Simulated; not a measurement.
Input file:

```yaml
crystal:
  lattice:
    - [1.7564192816, 1.014069145, 6.5740796258]
    - [-1.7564192816, 1.014069145, 6.5740796258]
    - [0.0, -2.0281382901, 6.5740796258]
  atoms:
    - { symbol: K, position: [0.0, 0.0, 0.0] }
    - { symbol: Sc, position: [0.5, 0.5, 0.5] }
    - { symbol: O, position: [0.2350368454, 0.2350368454, 0.2350368454] }
    - { symbol: O, position: [0.7649631546, 0.7649631546, 0.7649631546] }
basis:
  ecutwfc: 420
kpoints:
  mp_grid: { grid: [9, 9, 9] }
hamiltonian:
  xc: pbe
scf:
  occupations: { method: gaussian, width: 0.02 }
output:
  forces: true
  stress: true
  eigenvalues: true
  populations: true
```

Launched with
```bash
dft run input.yaml --threads 1 --pin off --max-ram 1331MiB --backend cpu --events-out ev --progress --plain --runs-dir out
```

Method: DFT PBE, scalar-relativistic, plane waves, PAW.

From the run's log, abridged:

```
Pseudopotentials: kind: paw
Pseudopotential: K, paw, valence charge 9, recommended cutoff 420 eV (normal)
Pseudopotential: Sc, paw, valence charge 11, recommended cutoff 420 eV (normal)
Pseudopotential: O, paw, valence charge 6, recommended cutoff 420 eV (normal)
Functional definition: PBE
Crystal: 4 atoms, lattice volume = 70.256 Å³
Basis set: ecut = 420 eV, 1371 PW (Γ), FFT grids on a1−a3, a2−a3, a3, exchange–correlation on 48×48×96 points (8 copies of the dense FFT grid, shifted against one another)
Bands: 20, of which v1, the nominal top of the filled ones, is band 16 counted from 1 (15 counted from 0)
Symmetry: 12 space group operations
Space group: R-3m (ITA 166), of the structure as read, at distance tolerance 4.1e-5 Å
k-points: 85 of 729
Initial density: superposition of atomic densities (neutral atoms: chi_scale 0, normalization atom), corrected by the library's trained network
Initial wavefunctions: pseudopotential atomic-orbital guess
Functional: x = pbe(κ = 0.804, μ = 0.21951497), c = pbe(β = 0.06672455)
SCF iter   1: F=—  HF=-4812.991713 eV  |F-HF|=—  |Δ(HF+E_count)|=         —  Δρ=1.00e-3  dr2=5.46e-4  ethr=1.77e-3  ⟨swp⟩=5.7  Hψ=8054  notcnv=0
SCF iter   2: F=—  HF=-4812.992120 eV  |F-HF|=—  |Δ(HF+E_count)|=   4.06e-4  Δρ=1.04e-3  dr2=8.45e-4  ethr=1.71e-6  ⟨swp⟩=2.0  Hψ=3781  notcnv=0
SCF iter   3: F=—  HF=-4812.992076 eV  |F-HF|=—  |Δ(HF+E_count)|=   4.33e-5  Δρ=4.91e-4  dr2=1.60e-4  ethr=1.71e-6  ⟨swp⟩=2.0  Hψ=2880  notcnv=0
SCF iter   4: F=—  HF=-4812.992138 eV  |F-HF|=—  |Δ(HF+E_count)|=   6.19e-5  Δρ=1.56e-4  dr2=1.29e-5  ethr=5.00e-7  ⟨swp⟩=2.0  Hψ=2009  notcnv=0
SCF iter   5: F=—  HF=-4812.992135 eV  |F-HF|=—  |Δ(HF+E_count)|=   3.38e-6  Δρ=2.14e-5  dr2=2.37e-7  ethr=4.02e-8  ⟨swp⟩=2.0  Hψ=2218  notcnv=0
SCF iter   6: F=-4812.992135 eV  HF=-4812.992135 eV  |F-HF|=8.25e-9  |Δ(HF+E_count)|=   3.94e-7  Δρ=4.50e-6  dr2=1.11e-8  ethr=3.13e-10  ⟨swp⟩=4.4  Hψ=5990  notcnv=0
SCF 1 converged in 6 iterations: F = -4812.992135 eV  dr2 = 1.11e-8
SCF converged after 6 iterations
Free energy (F): -4812.992135 eV
Harris-Foulkes:  -4812.992135 eV  (|F-HF|=8.25e-9)
Internal energy: -4812.992135 eV  (E = F + TS)
E sigma→0 (E₀):  -4812.992135 eV
Fermi energy:    6.382485 eV
--- Per-component energies (eV) ---
  E_band       = -301.352551
  E_kinetic    = 854.077981
  E_local      = -2099.178993  (includes V_loc(G=0)·N_el)
  E_nonlocal   = 185.715993
  E_hartree    = 725.329235
  E_xc         = -386.611823
  E_vxc        = -481.513715  (∫ρ·V_xc dr)
  E_paw        = -2049.597782  (= ΣΔE_a)
  E_vpaw       = -211.115299  (= ΣTr[D̂ρ^β])
  E_aug_tail   = 0.004759  (compensation charges beyond the density's cutoff)
  E_ewald      = -2042.731506
  E_smearing   =  0.000000  (= −TS)
--- Forces (eV/Å), atoms counted from 1 ---
  atom   1  K      0.00000000     0.00000000     0.00000000
  atom   2  Sc     0.00000000     0.00000000     0.00000000
  atom   3  O      0.00000000     0.00000000    -2.55432355
  atom   4  O      0.00000000     0.00000000     2.55432355
--- Stress (GPa, compression-positive) ---
      -16.618033       0.000000       0.000000
        0.000000     -16.618033       0.000000
        0.000000       0.000000     -19.263995
  P = ⅓ Tr σ = -17.5000 GPa (-175.000 kbar)
--- Band table (eV; the first three rows and the last of 85) ---
  k-point 0: bands = ["-43.8898", "-23.1902", "-22.4452", "-22.3242", "-22.3242", "-10.3471", "-10.1348", "-6.3973", "-6.3924", "-6.3924", "2.7280", "3.9515", "3.9515", "4.8526", "5.0232", "5.0232", "8.4651", "8.4651", "8.5616", "8.7012"]
  k-point 1: bands = ["-43.8881", "-23.1784", "-22.4412", "-22.3424", "-22.3280", "-10.3154", "-10.1226", "-6.4716", "-6.4119", "-6.4071", "2.8552", "3.8527", "3.9788", "4.6468", "4.8458", "4.9335", "8.3961", "8.5718", "8.6357", "9.1251"]
  k-point 2: bands = ["-43.8837", "-23.1483", "-22.4311", "-22.3879", "-22.3378", "-10.2310", "-10.0982", "-6.6623", "-6.4608", "-6.4310", "3.1207", "3.6225", "4.0308", "4.0385", "4.7359", "4.7627", "8.2099", "8.8049", "8.8208", "9.4897"]
  k-point 84: bands = ["-43.8881", "-23.1798", "-22.4393", "-22.3424", "-22.3280", "-10.4189", "-10.0093", "-6.4695", "-6.4214", "-6.4119", "3.0787", "3.6982", "4.0168", "4.5587", "4.7092", "4.8770", "8.3865", "8.5788", "8.6305", "9.5790"]
--- Löwdin populations: 4 sites ---
  site symbol q [e]
     0      K      8.1946
     1     Sc      9.7413
     2      O      6.9360
     3      O      6.9360
  spilling = 0.006006 (of n_electrons = 32.000000)
```

The calculation finished and met its thresholds.

The PBE single point behind this (4 atoms in its input) took 12 s of wall time on one thread (processor not recorded). The program was a development build.
